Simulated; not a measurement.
# ZrO2 (Pca2_1): notebook

The runs below take ZrO2 through relaxation of cell and atoms, single point, with BLYP, PBE.

Everything below comes from runs of the program. Logs are shortened: lines on timing, memory, paths and dates and some standing lists are left out, and cuts for length are marked.

## (1) The structure

It takes space group Pca2_1 (No. 29, orthorhombic). The conventional cell has a = 5.260 Å, b = 5.068 Å, c = 5.077 Å, α = 90.00°, β = 90.00°, γ = 90.00°. Zr (site symmetry 1) is surrounded by 7 O at 2.05 to 2.26 Å. O (site symmetry 1) has 4 Zr at 2.11 to 2.26 Å as nearest neighbours. Around O (site symmetry 1) lie 3 Zr at 2.05 to 2.15 Å.

Measurements of this composition are mostly on another form, of space group No. 14.

## (2) Relaxation of cell and atoms, BLYP

input.yaml reads:

```yaml
crystal:
  lattice:
    - [5.26, 0.0, 0.0]
    - [0.0, 5.068, 0.0]
    - [0.0, 0.0, 5.077]
  atoms:
    - { symbol: Zr, position: [0.53, 0.733, 0.25] }
    - { symbol: Zr, position: [0.47, 0.267, 0.75] }
    - { symbol: Zr, position: [0.03, 0.267, 0.25] }
    - { symbol: Zr, position: [0.97, 0.733, 0.75] }
    - { symbol: O, position: [0.729, 0.463, 0.5] }
    - { symbol: O, position: [0.271, 0.537, 0.0] }
    - { symbol: O, position: [0.229, 0.537, 0.5] }
    - { symbol: O, position: [0.771, 0.463, 0.0] }
    - { symbol: O, position: [0.861, 0.932, 0.394] }
    - { symbol: O, position: [0.139, 0.068, 0.894] }
    - { symbol: O, position: [0.361, 0.068, 0.394] }
    - { symbol: O, position: [0.639, 0.932, 0.894] }
hamiltonian:
  xc: blyp
  pseudopotentials: { kind: paw }
kpoints:
  mp_grid: { grid: [5, 5, 5] }
scf:
  occupations: { method: fermi_dirac, width: 0.05 }
output:
  forces: true
  stress: true
  eigenvalues: true
relax:
  f_tol: 0.01
  max_steps: 40
  cell: { stress_tol: 0.05 }
```

Potentials or basis: built-in PAW.

Command:

```sh
$ dft run input.yaml --threads 4 --pin off --max-ram 11264MiB --backend cpu --events-out ev --progress --plain --runs-dir out
```

The log of the run:

```text
Warning: RAYON_NUM_THREADS=4 ignored (pool sized by the plan → 4); use --threads N
Engine: dft, aarch64-unknown-linux-gnu
Pseudopotentials: kind: paw
Pseudopotential: Zr, paw, valence charge 12, recommended cutoff 420 eV (normal), Zr.paw
Pseudopotential: O, paw, valence charge 6, recommended cutoff 420 eV (normal), O.paw
Functional definition: BLYP
  parameter beta = 0.0042
  parameter a = 0.04918
  parameter b = 0.132
  parameter c = 0.2533
  parameter d = 0.349
  exchange = b88_x(beta = beta)
  correlation = lyp_c(a = a, b = b, c = c, d = d)
Crystal: 12 atoms, lattice volume = 135.341 Å³
Basis set: ecut = 420 eV, 2629 PW (Γ), exchange–correlation on 72×72×72 points (8 copies of the dense FFT grid, shifted against one another)
Bands: 60, of which v1, the nominal top of the filled ones, is band 48 counted from 1 (47 counted from 0)
Symmetry: 4 space group operations
Space group: Pca21 (ITA 29), of the structure as read, at distance tolerance 5.1e-5 Å
k-points: 27 of 125 (time reversal used)
Non-local potential: Zr, projectors of the file, l = 0: 3, l = 1: 2, l = 2: 2, l = 3: 2
Non-local potential: O, projectors of the file, l = 0: 2, l = 1: 2, l = 2: 1
PAW form: soft (Blöchl's): semilocal exchange-correlation on the pseudo side does not see the compensation charge
PAW frozen core: Zr, regenerated for the run's functional, and the local potential with it (the file was generated under x = pbe(κ = 0.804, μ = 0.2195149727645171), c = pbe(β = 0.06672455060314922))
PAW frozen core: O, regenerated for the run's functional, and the local potential with it (the file was generated under x = pbe(κ = 0.804, μ = 0.2195149727645171), c = pbe(β = 0.06672455060314922))
PAW one-centre angular grid: Zr, 590 points (default); XC on 64 Gauss nodes
PAW one-centre angular grid: O, 110 points (default); XC on 64 Gauss nodes
Initial density: superposition of atomic densities (neutral atoms: chi_scale 0, normalization atom), corrected by the library's trained network
Initial wavefunctions: pseudopotential atomic-orbital guess
Functional: x = b88, c = lyp
SCF iter   1: F=—  HF=-21363.391379 eV  |F-HF|=—  |Δ(HF+E_count)|=         —  Δρ=2.39e-2  dr2=5.64e-1  ethr=1.77e-3  ⟨swp⟩=5.1  Hψ=6210  notcnv=0
preconditioner: auto → Resta (q_TF=auto, 2.577 Å⁻¹)  ε∞=4.2  [insulator: Δε(μ)=4.240 eV  Ē_g=16.833 eV  σ=0.050 eV  W_gap=1.00  n_scr=32 (ndim 8)  ℏωp=29.9 eV  f_vac=0.004  D(μ)=0.00/eV (n_scr^D=0)  ε∞_Penn≈4.2]
SCF iter   2: F=—  HF=-21363.250570 eV  |F-HF|=—  |Δ(HF+E_count)|=   1.41e-1  Δρ=5.73e-3  dr2=3.51e-2  ethr=5.88e-4  ⟨swp⟩=2.1  Hψ=2812  notcnv=0  defer=149
SCF iter   3: F=—  HF=-21363.243550 eV  |F-HF|=—  |Δ(HF+E_count)|=   7.02e-3  Δρ=1.85e-3  dr2=3.07e-3  ethr=3.65e-5  ⟨swp⟩=2.0  Hψ=2402  notcnv=0  defer=149
SCF iter   4: F=—  HF=-21363.243652 eV  |F-HF|=—  |Δ(HF+E_count)|=   1.02e-4  Δρ=4.96e-4  dr2=2.07e-4  ethr=3.20e-6  ⟨swp⟩=2.0  Hψ=2767  notcnv=0  defer=149
SCF iter   5: F=—  HF=-21363.243663 eV  |F-HF|=—  |Δ(HF+E_count)|=   1.08e-5  Δρ=2.11e-4  dr2=6.20e-5  ethr=2.16e-7  ⟨swp⟩=2.0  Hψ=2335  notcnv=0  defer=149
SCF iter   6: F=—  HF=-21363.243889 eV  |F-HF|=—  |Δ(HF+E_count)|=   2.26e-4  Δρ=8.66e-5  dr2=1.11e-5  ethr=6.46e-8  ⟨swp⟩=2.0  Hψ=2012  notcnv=0  defer=149
SCF iter   7: F=—  HF=-21363.243889 eV  |F-HF|=—  |Δ(HF+E_count)|=   4.02e-7  Δρ=2.12e-5  dr2=6.48e-7  ethr=1.15e-8  ⟨swp⟩=2.0  Hψ=2014  notcnv=0  defer=149
SCF iter   8: F=-21363.243889 eV  HF=-21363.243889 eV  |F-HF|=3.31e-9  |Δ(HF+E_count)|=   1.99e-8  Δρ=2.23e-6  dr2=8.77e-9  ethr=1.04e-10  ⟨swp⟩=10.0  Hψ=6476  notcnv=0
SCF 1 converged in 8 iterations: F = -21363.243889 eV  dr2 = 8.77e-9
relax step   1: F+E_penalty+E_count = -21363.24388947 eV  Δ(F+E_penalty+E_count) = +0.000e0 eV  max|allowed force component| = 2.178e-1 eV/Å  Δτ_max = 0.0000 Å  P = +12.945 GPa  Ω = 135.341 Å³  (8 SCF iters, dr2 threshold 1.00e-7 eV, accepted)
Crystal: 12 atoms, lattice volume = 144.338 Å³
Basis set: ecut = 420 eV, 2833 PW (Γ), exchange–correlation on 72×72×72 points (8 copies of the dense FFT grid, shifted against one another)
Initial density: handed on by an earlier stage of this run
Initial wavefunctions: those handed on with the density
iter 1 solved again at ethr=1.86e-4 eV; its pass at ethr=3.10e-3 eV (dr2=1.78e-1 eV) is discarded
[... 106 lines left out ...]
relax step  10: F+E_penalty+E_count = -21363.56552881 eV  Δ(F+E_penalty+E_count) = +2.553e-4 eV  max|allowed force component| = 9.810e-4 eV/Å  Δτ_max = 0.0016 Å  P = -0.001 GPa  Ω = 144.011 Å³  energy of the carried Pulay correction = -3.149e-3 eV  (6 SCF iters, dr2 threshold 8.59e-9 eV, accepted)
iter 1 solved again at ethr=6.65e-9 eV; its pass at ethr=3.10e-3 eV (dr2=6.39e-6 eV) is discarded
SCF iter   1: F=—  HF=-21363.568590 eV  |F-HF|=—  |Δ(HF+E_count)|=         —  Δρ=6.56e-5  dr2=5.05e-7  ethr=6.65e-9  ⟨swp⟩=4.0  Hψ=11213  notcnv=0
preconditioner: auto → Resta (q_TF=auto, 2.550 Å⁻¹)  ε∞=4.1  [insulator: Δε(μ)=3.875 eV  Ē_g=16.372 eV  σ=0.050 eV  W_gap=1.00  n_scr=32 (ndim 8)  ℏωp=29.0 eV  f_vac=0.015  D(μ)=0.00/eV (n_scr^D=0)  ε∞_Penn≈4.1]
SCF iter   2: F=—  HF=-21363.568707 eV  |F-HF|=—  |Δ(HF+E_count)|=   1.17e-4  Δρ=3.25e-5  dr2=1.63e-7  ethr=5.26e-10  ⟨swp⟩=2.0  Hψ=2808  notcnv=0
SCF iter   3: F=—  HF=-21363.568718 eV  |F-HF|=—  |Δ(HF+E_count)|=   1.10e-5  Δρ=1.37e-5  dr2=1.97e-8  ethr=1.70e-10  ⟨swp⟩=2.0  Hψ=2124  notcnv=0
SCF iter   4: F=—  HF=-21363.568720 eV  |F-HF|=—  |Δ(HF+E_count)|=   2.22e-6  Δρ=6.41e-7  dr2=3.38e-10  ethr=2.06e-11  ⟨swp⟩=2.0  Hψ=2484  notcnv=0
SCF iter   5: F=—  HF=-21363.568720 eV  |F-HF|=—  |Δ(HF+E_count)|=  9.46e-11  Δρ=3.55e-7  dr2=1.40e-10  ethr=1.00e-12  ⟨swp⟩=5.7  Hψ=5698  notcnv=0
SCF iter   6: F=-21363.568720 eV  HF=-21363.568720 eV  |F-HF|=0.00e0  |Δ(HF+E_count)|=  4.37e-11  Δρ=9.62e-8  dr2=9.81e-12  ethr=1.00e-12  ⟨swp⟩=4.0  Hψ=4307  notcnv=0
SCF 11 converged in 6 iterations: F = -21363.568720 eV  dr2 = 9.81e-12
relax step  11: F+E_penalty+E_count = -21363.56872040 eV  Δ(F+E_penalty+E_count) = -3.192e-3 eV  max|allowed force component| = 9.263e-4 eV/Å  Δτ_max = 0.0000 Å  P = +0.014 GPa  Ω = 144.011 Å³  stress off target by 2.74e-2 GPa  SCF on the basis re-selected at this cell (its energy is not comparable with the rows above)  (6 SCF iters)
basis re-selected at this cell: Δ(F+E_penalty+E_count) = -3.192e-3 eV, ΔP = +0.015 GPa vs the last step (what re-selecting the basis moved, of the pressure what is left beyond the Pulay correction that the steps carried, after the strain that the cell walked since its last selection, with what the two solves' SCF thresholds leave and, on support functions, any second-order correction that the steps lacked; it is no measure of the basis error at this ecutwfc). This SCF's stress stands 2.74e-2 GPa from its target on what of the cell is left free (relax.cell.stress_tol is 5.00e-2 GPa) and its largest allowed force component is 9.26e-4 eV/Å (relax.f_tol is 1.00e-2 eV/Å): within both
SCF converged after 6 iterations
Free energy (F): -21363.568720 eV
Harris-Foulkes:  -21363.568720 eV  (|F-HF|=0.00e0)
Internal energy: -21363.568720 eV  (E = F + TS)
E sigma→0 (E₀):  -21363.568720 eV
Fermi energy:    12.502356 eV
--- Per-component energies (eV) ---
  E_band       = -354.072943
  E_kinetic    = 2740.907060
  E_local      = -4965.032540  (includes V_loc(G=0)·N_el)
  E_nonlocal   = 692.859278
  E_hartree    = 1642.657035
  E_xc         = -1229.157647
  E_vxc        = -1503.775133  (∫ρ·V_xc dr)
  E_paw        = -13160.420432  (= ΣΔE_a)
  E_vpaw       = -604.366052  (= ΣTr[D̂ρ^β])
  E_aug_tail   = 0.020295  (compensation charges beyond the density's cutoff)
  E_ewald      = -7085.747395
  E_core_change = 0.345626  (= ΣΔE_core)
  E_smearing   = -0.000000  (= −TS)
  E_closure    = 0.000000  (closes the sum)
  Σ components = -21363.568720   (vs F -21363.568720, Δ=0.00e0)
--- Forces (eV/Å), atoms counted from 1 ---
  atom   1  Zr     0.00072845     0.00017124    -0.00041229
  atom   2  Zr    -0.00072845    -0.00017124    -0.00041229
  atom   3  Zr     0.00072845    -0.00017124    -0.00041229
  atom   4  Zr    -0.00072845     0.00017124    -0.00041229
  atom   5  O     -0.00037172     0.00056765    -0.00010586
  atom   6  O      0.00037172    -0.00056765    -0.00010586
  atom   7  O     -0.00037172    -0.00056765    -0.00010586
  atom   8  O      0.00037172     0.00056765    -0.00010586
  atom   9  O     -0.00043395    -0.00092632     0.00051417
  atom  10  O      0.00043395     0.00092632     0.00051417
  atom  11  O     -0.00043395     0.00092632     0.00051417
  atom  12  O      0.00043395    -0.00092632     0.00051417
  max |Σ_I F_I| component: 1.59e-5 eV/Å
--- Stress (GPa, compression-positive) ---
        0.027375      -0.000000      -0.000000
       -0.000000       0.006425       0.000000
       -0.000000       0.000000       0.009217
  P = ⅓ Tr σ = 0.0143 GPa (0.143 kbar)
--- Band table (eV; the first three rows and the last of 27) ---
  k-point 0: bands = ["-37.2789", "-37.2367", "-37.2342", "-37.2313", "-15.6815", "-15.6709", "-15.6425", "-15.3590", "-15.3099", "-15.2587", "-15.2510", "-15.2427", "-15.2320", "-15.1230", "-15.1211", "-15.1075", "-6.7466", "-5.6815", "-5.6298", "-5.5429", "-5.0563", "-5.0188", "-4.9996", "-4.8486", "5.8276", "5.9061", "6.0833", "6.3243", "6.5143", "6.6003", "7.7620", "7.7726", "7.9890", "8.0011", "8.3226", "8.4803", "8.6192", "8.9028", "8.9277", "9.2162", "9.2341", "9.4579", "9.5101", "9.6975", "9.8953", "10.3671", "10.4776", "10.6063", "14.8810", "14.9377", "15.1663", "15.2868", "15.3415", "15.5611", "15.8839", "16.0819", "16.3043", "16.3956", "16.5182", "16.7558"]
  k-point 1: bands = ["-37.2744", "-37.2364", "-37.2359", "-37.2345", "-15.6370", "-15.6348", "-15.6223", "-15.3931", "-15.2962", "-15.2895", "-15.2735", "-15.2425", "-15.2066", "-15.1556", "-15.1373", "-15.1322", "-6.5982", "-5.6750", "-5.6076", "-5.5662", "-5.1352", "-5.0384", "-4.9883", "-4.9073", "5.9584", "5.9950", "6.1783", "6.4090", "6.5952", "6.9900", "7.5500", "7.5754", "7.7526", "8.0594", "8.1054", "8.4612", "8.5098", "8.7312", "8.9596", "9.2277", "9.2997", "9.3851", "9.6805", "9.7362", "9.7649", "10.3016", "10.4348", "10.5311", "14.7560", "14.8991", "15.1150", "15.2185", "15.5140", "15.6536", "15.7724", "15.8567", "16.4519", "16.6345", "16.7257", "16.7999"]
  k-point 2: bands = ["-37.2625", "-37.2478", "-37.2358", "-37.2351", "-15.5644", "-15.5432", "-15.5263", "-15.4790", "-15.3792", "-15.3263", "-15.2668", "-15.2583", "-15.1956", "-15.1853", "-15.1715", "-15.1585", "-6.2141", "-5.7719", "-5.6528", "-5.6130", "-5.2109", "-5.0583", "-5.0019", "-4.9803", "6.0506", "6.2755", "6.6754", "6.7540", "7.0102", "7.0934", "7.1428", "7.2035", "7.3210", "7.9925", "8.1028", "8.2327", "8.4985", "8.7480", "8.7946", "8.9286", "8.9805", "9.1906", "9.7695", "9.7963", "10.1352", "10.2758", "10.3776", "10.4145", "14.5912", "14.7358", "14.9924", "15.1091", "15.7293", "15.7575", "15.7821", "15.8649", "16.6924", "16.7778", "16.8417", "16.8895"]
  k-point 26: bands = ["-37.2500", "-37.2463", "-37.2430", "-37.2416", "-15.6502", "-15.6364", "-15.6198", "-15.5915", "-15.2573", "-15.2307", "-15.2107", "-15.1953", "-15.1804", "-15.1682", "-15.1547", "-15.1433", "-6.0057", "-5.9094", "-5.8421", "-5.8103", "-5.0574", "-5.0098", "-4.9841", "-4.9232", "6.6248", "6.7734", "6.8351", "6.8845", "6.9606", "7.0271", "7.1216", "7.1894", "7.8846", "8.0542", "8.2072", "8.3254", "8.5303", "8.6384", "8.7805", "8.9637", "9.1257", "9.2104", "9.2470", "9.4082", "9.6526", "9.8341", "9.9066", "10.0517", "14.4989", "14.7078", "14.7392", "14.9583", "15.3839", "15.4741", "15.5835", "15.7245", "16.1378", "16.3550", "16.4403", "16.6947"]
--- Relaxed structure (9 steps of the walk, 9 accepted, 2 SCFs on fresh bases) ---
  F+E_penalty+E_count = -21363.56872040 eV   max|allowed force component| = 9.263e-4 eV/Å   (the final SCF, on the basis selected at the relaxed cell)
  cell:  # Å, volume = 144.0109 Å³
    - [5.401869615198619, 0.0, 0.0]
    - [0.0, 5.144112032544888, 0.0]
    - [0.0, 0.0, 5.182518963241547]
  atoms:
    - { symbol: Zr, position: [0.530191781077234, 0.7361525581623937, 0.24600251501169454] }
    - { symbol: Zr, position: [0.46980821892276603, 0.2638474418376065, 0.7460025150116946] }
    - { symbol: Zr, position: [0.030191781077234067, 0.2638474418376065, 0.24600251501169454] }
    - { symbol: Zr, position: [0.9698082189227657, 0.7361525581623937, 0.7460025150116946] }
    - { symbol: O, position: [0.717468032344331, 0.470525901515048, 0.4974368963634719] }
    - { symbol: O, position: [0.28253196765566907, 0.5294740984849521, -0.002563103636528156] }
    - { symbol: O, position: [0.21746803234433093, 0.5294740984849521, 0.4974368963634719] }
    - { symbol: O, position: [0.782531967655669, 0.470525901515048, -0.002563103636528156] }
    - { symbol: O, position: [0.8611937320510652, 0.9415548986686157, 0.40056058862483374] }
    - { symbol: O, position: [0.13880626794893494, 0.058445101331384225, 0.9005605886248333] }
    - { symbol: O, position: [0.36119373205106503, 0.058445101331384225, 0.40056058862483374] }
    - { symbol: O, position: [0.6388062679489351, 0.9415548986686157, 0.9005605886248333] }
```

It took 64 s on 4 threads of Arm Neoverse V2, shared host; peak memory 0.57 GiB.

What came out:

```
Free energy                            : -21363.5687 eV
Relaxed volume                         : 12.00 Å³/atom
Relaxed cell                           : a = 5.402 Å, b = 5.144 Å, c = 5.183 Å, α = 90.00°, β = 90.00°, γ = 90.00°
Space group after relaxing (to 0.05 Å) : Pca2_1 (No. 29)
Energy gained by relaxing              : 27.1 meV/atom
Ionic steps                            : 11
Pressure after relaxing                : 0.0 GPa
Band gap on the k mesh                 : 3.88 eV, indirect (least direct gap 4.05 eV)
```

The path:
```
step  energy change (eV)  largest force (eV/Å)  volume (Å³)
   1              0.0000                0.2631       135.34
   2             -0.2305                0.1282       144.34
   3             -0.2556                0.1207       142.88
   4             -0.2543                0.1245       143.84
   5             -0.2665                0.0388       143.25
   6             -0.2673                0.0379       143.41
   7             -0.2676                0.0026       143.39
   8             -0.3235                0.0038       143.39
   9             -0.3219                0.0057       143.96
  10             -0.3216                0.0012       144.01
  11             -0.3248                0.0011       144.01
```

Final structure:
```xyz
12
Lattice="5.4019 0.0000 0.0000 0.0000 5.1441 0.0000 0.0000 0.0000 5.1825" Properties=species:S:1:pos:R:3 pbc="T T T"
Zr    2.8640    3.7869    1.2749
Zr    2.5378    1.3573    3.8662
Zr    0.1631    1.3573    1.2749
Zr    5.2388    3.7869    3.8662
O     3.8757    2.4204    2.5780
O     1.5262    2.7237   -0.0133
O     1.1747    2.7237    2.5780
O     4.2271    2.4204   -0.0133
O     4.6521    4.8435    2.0759
O     0.7498    0.3006    4.6672
O     1.9511    0.3006    2.0759
O     3.4507    4.8435    4.6672
```

Caveat: odd divisions of the mesh miss points on the zone boundary, where band edges often lie, so the gap on the mesh can be too wide; the plane-wave basis is chosen anew once the cell has moved, so the energies of steps on either side of that aren't comparable; the pressure holds a Pulay correction of +0.8 GPa for the finite cutoff; the PAW data sets come from PBE, with cores solved anew for the run's functional, which leaves a small shift of forces and pressure. A k mesh can miss the band edges.

## (3) Single point, PBE

input.yaml: that of step 2 with these lines changed.

```diff
@@ -19,6 +19,6 @@
 hamiltonian:
-  xc: blyp
+  xc: pbe
   pseudopotentials: { kind: paw }
 kpoints:
-  mp_grid: { grid: [5, 5, 5] }
+  mp_grid: { grid: [3, 3, 3] }
 scf:
@@ -29,5 +29 @@
   eigenvalues: true
-relax:
-  f_tol: 0.01
-  max_steps: 40
-  cell: { stress_tol: 0.05 }
```

Potentials or basis: built-in PAW.

Command:

```sh
$ dft run input.yaml --threads 4 --pin off --max-ram 11264MiB --backend cpu --events-out ev --progress --plain --runs-dir out
```

Wall time 1.5 s (4 threads of Arm Neoverse V2, shared host); peak memory 0.44 GiB.

Results (log left out):

```yaml
Free_energy: -21295.7608 eV
Pressure: 6.2 GPa
Largest_force: 0.235 eV/Å
Band_gap_on_the_k_mesh: 3.93 eV, indirect (least direct gap 4.13 eV)
```

Forces on the atoms (eV/Å):
```
Zr   0.004  0.180  0.151
Zr  -0.004 -0.180  0.151
Zr   0.004 -0.180  0.151
Zr  -0.004  0.180  0.151
O    0.074 -0.001 -0.118
O   -0.074  0.001 -0.118
O    0.074  0.001 -0.118
O   -0.074 -0.001 -0.118
O    0.191  0.125 -0.033
O   -0.191 -0.125 -0.033
O    0.191 -0.125 -0.033
O   -0.191  0.125 -0.033
```

Stress tensor (GPa, compression positive):
```
6.71 0.00 0.00
0.00 5.37 0.00
0.00 0.00 6.47
```

Levels at points of the mesh, in eV from the valence-band top:
| k point | band 46 | band 47 | band 48 | band 49 | band 50 | band 51 |
| --- | --- | --- | --- | --- | --- | --- |
| (0.00, 0.00, 0.00) | -0.30 | -0.14 | 0.00 | 4.39 | 4.43 | 4.63 |

Caveat: odd divisions of the mesh miss points on the zone boundary, where band edges often lie, so the gap on the mesh can be too wide; the pressure holds a Pulay correction of +0.7 GPa for the finite cutoff.
